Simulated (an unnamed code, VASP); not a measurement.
## GaSe: VASP beside the unnamed code

Contents of POSCAR:

```
GaSe
1.0
    3.7420012726      0.0000000000      0.0000000000
   -1.8710006363      3.2406681631      0.0000000000
    0.0000000000      0.0000000000     15.9190000000
Ga Se
4 4
Direct
    0.3333333333      0.6666666667      0.1770000000
    0.6666666667      0.3333333333      0.6770000000
    0.3333333333      0.6666666667      0.3230000000
    0.6666666667      0.3333333333      0.8230000000
    0.3333333333      0.6666666667      0.6000000000
    0.6666666667      0.3333333333      0.1000000000
    0.3333333333      0.6666666667      0.9000000000
    0.6666666667      0.3333333333      0.4000000000
```

The input INCAR.step1:

```
PREC = Accurate
ENCUT = 520
ISMEAR = 0
SIGMA = 0.1
LREAL = F
LASPH = T
NELM = 100
NBANDS = 48
GGA = PE
ALGO = Normal
EDIFF = 1E-4
LWAVE = T
LCHARG = F
```

Contents of INCAR.step2:

```
PREC = Accurate
ENCUT = 520
EDIFF = 1E-7
ISMEAR = 0
SIGMA = 0.1
LREAL = F
LASPH = T
NELM = 100
ALGO = Normal
ISIF = 2
LWAVE = F
LCHARG = F
METAGGA = R2SCAN
LMIXTAU = T
NBANDS = 48
ISTART = 1
```

Contents of KPOINTS:

```
regular mesh
0
Gamma
  6 6 1
```

Input for the unnamed code:

```yaml
crystal:
  lattice:
    - [3.7420012726, 0.0, 0.0]
    - [-1.8710006363, 3.2406681631, 0.0]
    - [0.0, 0.0, 15.919]
  atoms:
    - { symbol: Ga, position: [0.3333333333, 0.6666666667, 0.177] }
    - { symbol: Ga, position: [0.6666666667, 0.3333333333, 0.677] }
    - { symbol: Ga, position: [0.3333333333, 0.6666666667, 0.323] }
    - { symbol: Ga, position: [0.6666666667, 0.3333333333, 0.823] }
    - { symbol: Se, position: [0.3333333333, 0.6666666667, 0.6] }
    - { symbol: Se, position: [0.6666666667, 0.3333333333, 0.1] }
    - { symbol: Se, position: [0.3333333333, 0.6666666667, 0.9] }
    - { symbol: Se, position: [0.6666666667, 0.3333333333, 0.4] }
basis:
  ecutwfc: 500
kpoints:
  mp_grid: { grid: [6, 6, 1] }
hamiltonian:
  xc: r2scan
scf:
  occupations: { method: gaussian, width: 0.1 }
  lower_state_search: "off"
output:
  forces: true
  stress: true
  eigenvalues: true
```

Alike in both runs: task single point; functional r2SCAN; k mesh 6 × 6 × 1; occupations gaussian, width 0.1 eV; no spin polarisation.

|  | VASP | unnamed code |
| --- | --- | --- |
| version | VASP 6.6.1 | unnamed code |
| potentials or method | VASP PAW PBE potentials, release 64 (Ga_d, Se) | scalar-relativistic, plane waves, PAW |
| plane-wave cutoff (eV) | 520 | 500 |
| valence electrons in the cell | 76 | 116 |

```tsv
	VASP	unnamed code	unnamed code less VASP
gap on the k mesh at the Fermi level (eV)	1.56	1.56	+0.003
least direct gap on the mesh (eV)	1.71	1.73	+0.027
pressure (GPa)	0.9	0.8	-0.07
largest component of the traceless stress (GPa)	1.77	1.73	-0.037
rms of the force components (eV/Å)	0.603	0.610	+0.0071
```

Atom by atom the forces differ by 0.008 eV/Å (rms over components). The two sets of potentials don't hold the same shells in valence.

Caveats: the PAW data sets were made with another functional, which shifts forces and pressure a little (VASP); an odd mesh through Γ misses points on the zone boundary, where band edges often lie. r2SCAN opens gaps a little over a GGA but as a rule still falls short of measured ones.
